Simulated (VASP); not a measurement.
Wanted: the native input for a VASP 6.6.1 run.

```yaml
Task: single point
Functional: PBE
Potentials_or_basis: VASP PAW PBE potentials, release 64 (Cu, Au)
Cutoff: 520 eV
k_mesh: 10 × 10 × 10
Occupations: gaussian, width 0.1 eV
Spin: no spin polarisation
Dipole_correction: no
Further_INCAR_settings: ALGO = Fast; EDIFF = 1e-06; NBANDS = 30
```

The structure of CuAu3 lies in POSCAR:

```
CuAu3
1.0
    4.1144444000      0.0000000000      0.0000000000
    0.0000000000      3.9950444000      0.0000000000
    0.0000000000      0.0000000000      4.1144444000
Cu Au
1 3
Direct
    0.0000000000      0.0225482682      0.0000000000
    0.0000000000      0.4986910134      0.5000000000
    0.5000000000     -0.0199302951      0.5000000000
    0.5000000000      0.4986910134      0.0000000000
```

The cell isn't the ideal one: strained and moved within a subgroup.

These files were run (other wordings do the same):

INCAR

```
SYSTEM = CuAu3
PREC = Accurate ; ENCUT = 520
EDIFF = 1E-6 ; ISMEAR = 0
SIGMA = 0.1 ; LREAL = .False.
LASPH = .True. ; NELM = 80
ALGO = Fast ; ISIF = 2
LWAVE = .False. ; LCHARG = .False.
GGA = PE ; NBANDS = 30
```

KPOINTS

```
Automatic mesh
0
Gamma
  10 10 10
  0 0 0
```

Potentials or basis: VASP PAW PBE potentials, release 64 (Cu, Au).

Launch:

```bash
$ cat potpaw_PBE.64/Cu/POTCAR potpaw_PBE.64/Au/POTCAR > POTCAR
$ mpirun -np 1 vasp_std > vasp.out
```

Results of the run:

```
Pressure               : -2.4 GPa
Largest force          : 0.595 eV/Å
Band gap on the k mesh : none (metal or under the smearing width)
```

Run time: 2.3 min on 1 thread of AMD EPYC 9R45 96-Core Processor (Zen 5) (shared host), peak memory 0.31 GiB.
